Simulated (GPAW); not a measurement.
Runs of GPAW 26.7.0 on CuPd (Skaergaardite). It takes space group Pm-3m (No. 221, cubic). The conventional cell has a = 2.988 Å, b = 2.988 Å, c = 2.988 Å, α = 90.00°, β = 90.00°, γ = 90.00°. Pd (site symmetry m-3m) has 8 Cu at 2.59 Å as nearest neighbours. Around Cu (site symmetry m-3m) lie 8 Pd at 2.59 Å. 

| task | level | potentials or basis | k mesh | cutoff (eV) | smearing | band path | band points | eta | response ecut | scissors | gap on the mesh (eV) | pressure (GPa) |
| --- | --- | --- | --- | --- | --- | --- | --- | --- | --- | --- | --- | --- |
| band structure | LDA | the program's PAW data sets (release 1.2.1) made for this functional, pw | 9 × 9 × 9 | 600 | fermi-dirac 0.05 eV | GXMGRX,MR | 60 | - | - | - | - | (a) |
| optical spectrum | LDA | the program's PAW data sets (release 1.2.1) made for this functional, pw | 7 × 7 × 7 | 500 | fermi-dirac 0.05 eV | - | - | 0.1 eV | 50 eV | 0 eV | none | - |
| single point | PBEsol | PAW data sets generated in the run's folder for this functional, pw | 9 × 9 × 9 | 600 | gaussian 0.05 eV | - | - | - | - | - | none | -3.5 |
| density of states | r2SCAN | GPAW PAW data sets (gpaw-data 1.2.1), pw | 9 × 9 × 9 | 600 | methfessel-paxton 0.1 eV | - | - | - | - | - | none | 0.3 |

Alike in all rows: no spin polarisation; cell as given.

Task: Fill in the values left out.

Result: (a) -9.8.

Caveats: with these Cu and Au data sets, volumes or pressures lay over 1.5 % or 2 GPa off other programs in two to four cells of ten (some runs); the intraband term hangs on this k mesh (some runs); the long-wavelength limit can be off by several per cent where d states take part (some runs); this smearing can pin the Fermi level at a band edge (some runs); the PAW data sets were made with another functional, which shifts forces and pressure a little (some runs).

A k mesh can miss the band edges, and the runs leave out spin-orbit coupling on Pd.

A gap of «none» marks a metal or a gap under the smearing width.

Not every run made on this cell is shown here.

Cost: 4 timed runs behind this (inputs of 2 atoms) took 26 s to 3.5 min of wall time each, on one thread of Arm Neoverse V1 or Intel Xeon at 2.7 GHz. Among them: PBEsol single point, 26 s; LDA band structure, 36 s. This isn't a like-for-like benchmark. The hosts were shared with other jobs, which can slow a run.
